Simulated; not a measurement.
The cell is COD entry 9008792, as deposited and not checked against the literature; nothing was relaxed.

An input for ThTe: DFT, PBE, PAW with the program's default frozen-core files, scalar-relativistic.

```yaml
crystal:
  lattice:
    - [3.827, 0.0, 0.0]
    - [0.0, 3.827, 0.0]
    - [0.0, 0.0, 3.827]
  atoms:
    - { symbol: Th, position: [0.0, 0.0, 0.0] }
    - { symbol: Te, position: [0.5, 0.5, 0.5] }
kpoints:
  mp_grid: { grid: [9, 9, 9] }
  band_path:
    path:
      - [0.0, 0.0, 0.0]
      - [0.0, 0.5, 0.0]
      - [0.5, 0.5, 0.0]
      - [0.0, 0.0, 0.0]
      - [0.5, 0.5, 0.5]
      - [0.0, 0.5, 0.0]
      - [0.5, 0.5, 0.5]
      - [0.5, 0.5, 0.0]
    npoints: 8
scf:
  occupations: { method: fermi_dirac, width: 0.05 }
hamiltonian:
  xc: pbe
  pseudopotentials: { kind: paw }
output:
  forces: true
  stress: true
  eigenvalues: true
  efg: { contact_densities: true }
  populations: true
  bader: true
  dos: { projected: true, de: 0.2, e_range: [-14, 8] }
```

Set-up and iterations as logged by the program (the results part is left out, to be predicted):

```
Th: projections on atomic orbitals take those of the free atom [Xe 4f14 5d10] 5f0 6s2 6p6 6d2 7s2, of charge +0.00 (hamiltonian.pseudopotentials.projection_atoms); the dataset's partial waves leave at most 9.8e-5 of an orbital's norm unspanned inside its sphere
Engine: dft
Pseudopotentials: kind: paw
Pseudopotential: Th, paw, valence charge 12, recommended cutoff 420 eV (normal)
Pseudopotential: Te, paw, valence charge 16, recommended cutoff 420 eV (normal)
Functional definition: PBE
  parameter kappa = 0.804
  parameter beta = 0.06672455060314922
  exchange = pbe_x(kappa = kappa, mu = beta*pi^2/3)
  correlation = pbe_c(beta = beta)
Crystal: 2 atoms, lattice volume = 56.050 Å³
Basis set: ecut = 420 eV, 1045 PW (Γ), exchange–correlation on 54×54×54 points (8 copies of the dense FFT grid, shifted against one another)
Bands: 18, of which v1, the nominal top of the filled ones, is band 14 counted from 1 (13 counted from 0)
Symmetry: 48 space group operations
Space group: Pm-3m (ITA 221), of the structure as read, at distance tolerance 3.8e-5 Å
k-points: 35 of 729
Non-local potential: Th, projectors of the file, l = 0: 3, l = 1: 2, l = 2: 2, l = 3: 3
Non-local potential: Te, projectors of the file, l = 0: 2, l = 1: 2, l = 2: 2, l = 3: 2
PAW form: soft (Blöchl's): semilocal exchange-correlation on the pseudo side does not see the compensation charge
PAW one-centre angular grid: Th, 590 points (default); XC on 64 Gauss nodes
PAW one-centre angular grid: Te, 590 points (default); XC on 64 Gauss nodes
Initial density: superposition of atomic densities (neutral atoms: chi_scale 0, normalization atom), corrected by the library's trained network
Initial wavefunctions: pseudopotential atomic-orbital guess
Functional: x = pbe(κ = 0.804, μ = 0.2195149727645171), c = pbe(β = 0.06672455060314922)
SCF iter   1: F=—  HF=-20215.807104 eV  |F-HF|=—  |Δ(HF+E_count)|=         —  Δρ=5.27e-3  dr2=1.33e-2  ethr=1.77e-3  ⟨swp⟩=5.5  Hψ=2911  notcnv=0
SCF iter   2: F=—  HF=-20215.805072 eV  |F-HF|=—  |Δ(HF+E_count)|=   2.03e-3  Δρ=3.21e-3  dr2=5.24e-3  ethr=4.76e-5  ⟨swp⟩=2.3  Hψ=1348  notcnv=0
SCF iter   3: F=—  HF=-20215.804349 eV  |F-HF|=—  |Δ(HF+E_count)|=   7.23e-4  Δρ=4.87e-4  dr2=1.38e-4  ethr=1.87e-5  ⟨swp⟩=2.3  Hψ=1127  notcnv=0
SCF iter   4: F=—  HF=-20215.804330 eV  |F-HF|=—  |Δ(HF+E_count)|=   1.94e-5  Δρ=1.89e-4  dr2=2.39e-5  ethr=4.94e-7  ⟨swp⟩=2.0  Hψ=956  notcnv=0
SCF iter   5: F=—  HF=-20215.804354 eV  |F-HF|=—  |Δ(HF+E_count)|=   2.38e-5  Δρ=5.14e-5  dr2=7.48e-7  ethr=8.54e-8  ⟨swp⟩=2.0  Hψ=810  notcnv=0
SCF iter   6: F=-20215.804354 eV  HF=-20215.804354 eV  |F-HF|=7.45e-8  |Δ(HF+E_count)|=   2.85e-7  Δρ=1.24e-5  dr2=8.33e-8  ethr=3.57e-10  ⟨swp⟩=7.9  Hψ=3527  notcnv=0
```

(1) What pressure will this run report?

(2) Is there a band gap?

Answers

(1) 1.83 GPa (positive in compression).

(2) none: bands cross the Fermi level, a metal.

The run behind this (2 atoms in its input) took 13 s of wall time on one thread (processor not recorded). The program was a development build.
